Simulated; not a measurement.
A run of the program is set up as follows.

The input input.yaml:

```yaml
crystal:
  lattice:
    - [0.0, 2.861, 2.861]
    - [2.861, 0.0, 2.861]
    - [2.861, 2.861, 0.0]
  atoms:
    - { symbol: Mn, position: [0.75, 0.75, 0.75], spin: 4.0 }
    - { symbol: Mn, position: [0.25, 0.25, 0.25], spin: 4.0 }
    - { symbol: Mn, position: [0.5, 0.5, 0.5], spin: 4.0 }
    - { symbol: Si, position: [0.0, 0.0, 0.0] }
hamiltonian:
  xc: pbe
  pseudopotentials: { kind: paw }
magnetization:
  spin_polarized: true
kpoints:
  mp_grid: { grid: [6, 6, 6] }
scf:
  occupations: { method: fermi_dirac, width: 0.05 }
phonons:
  method: dfpt
```

Potentials or basis: built-in PAW.

The run is started by

```bash
$ dft run input.yaml --threads 2 --pin off --max-ram 5632MiB --backend cpu --events-out ev --progress --plain --runs-dir out
```

Question: What does it give for the highest phonon frequency at Γ?

Answer: 317 cm⁻¹.

Question: Estimate the site moments.

Answer: Mn -0.82, +2.58; Si +0.04 μB.

Question: Predict the band gap on the k mesh.

Answer: None (metal or under the smearing width).

Question: Predict the net moment.

Answer: 1.02 μB per cell.

Phonon frequencies in cm⁻¹ (negative: imaginary):
```tsv
q point	frequencies
(0.000, 0.000, 0.000)	0 0 0 212 212 212 263 263 263 317 317 317
```

The PBE phonon run behind this took 16 s of wall time on 2 threads of Intel Xeon Platinum 8488C (Sapphire Rapids), with a peak memory of 0.65 GiB. The host was shared, so the time is rough. The program was a development build.
